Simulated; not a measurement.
Density of states of NiCl2 (R-3m, a = 3.453 Å, b = 3.453 Å, c = 17.177 Å, α = 90.00°, β = 90.00°, γ = 120.00°), in states per eV and primitive cell, averaged over bins of 0.5 eV. The calculation used an electronic-structure code, DFT PBE+D3(BJ), scalar-relativistic, plane waves, PAW.

Settings: cutoff 420 eV, Γ-centred mesh 10×10×6 on the computed 3-atom cell, Gaussian smearing of 0.02 eV; collinear spin from starting moments 1.62 0.23 0.23 μB.

The cell is relaxed at this level. The states (both spins) are summed by tetrahedra on a 15×15×9 mesh at the self-consistent density. Energies are bin centres; the table starts no lower than −8 eV and ends at 6 eV, or lower where the solved bands end.

The gap is 1.07 eV at this level, with the zero inside it.

```
E − E_F (eV) total Ni 3d down Cl 3p up Cl 3p down Ni 3d up Ni 4s up Ni 4s down
       -6.10   0.90        0.02      0.49        0.18      0.05      0.10        0.04
       -5.60   2.60        0.06      1.19        0.79      0.16      0.14        0.16
       -5.10   3.73        0.12      1.35        1.62      0.40      0.04        0.08
       -4.60   3.45        0.09      1.40        0.62      1.26      0.02        0.01
       -4.10   2.86        0.16      1.12        0.89      0.60      0.01        0.01
       -3.60   4.64        0.71      1.24        2.32      0.28      0.01        0.01
       -3.10   3.27        0.35      0.87        1.73      0.25      0.00        0.01
       -2.60   2.16        0.16      0.52        1.07      0.38      0.00        0.00
       -2.10   4.70        0.05      0.60        0.46      3.53      0.03        0.00
       -1.60   2.67        0.87      0.41        0.09      1.27      0.00        0.01
       -1.10   7.57        4.44      1.39        0.49      1.17      0.00        0.02
       -0.60   1.45        0.05      0.83        0.01      0.54      0.00        0.00
       -0.10   0.00        0.00      0.00        0.00      0.00      0.00        0.00
        0.40   0.36        0.27      0.00        0.08      0.00      0.00        0.00
        0.90   3.64        2.51      0.00        1.05      0.00      0.00        0.00
        1.40   0.00        0.00      0.00        0.00      0.00      0.00        0.00
        1.90   0.00        0.00      0.00        0.00      0.00      0.00        0.00
        2.40   0.00        0.00      0.00        0.00      0.00      0.00        0.00
        2.90   0.00        0.00      0.00        0.00      0.00      0.00        0.00
        3.40   0.00        0.00      0.00        0.00      0.00      0.00        0.00
        3.90   0.00        0.00      0.00        0.00      0.00      0.00        0.00
        4.40   0.08        0.00      0.01        0.00      0.00      0.04        0.00
        4.90   0.52        0.00      0.06        0.03      0.00      0.18        0.10
        5.40   1.31        0.00      0.15        0.08      0.00      0.45        0.25
```

The columns after the total are the main Löwdin projections on the occupied valence shells of the potentials; 2 others are left out. The rest of the total lies in those, in shells that are empty in the free atom, which aren't projected, and between the atoms.

The cell holds one magnetic atom, so it can only be ferromagnetic; an antiferromagnetic order may lie lower.

Only this magnetic start was tried.

Cost: 1 run of about 0.91 core-minutes, on Intel Xeon 6975P-C (Granite Rapids) (shared hosts).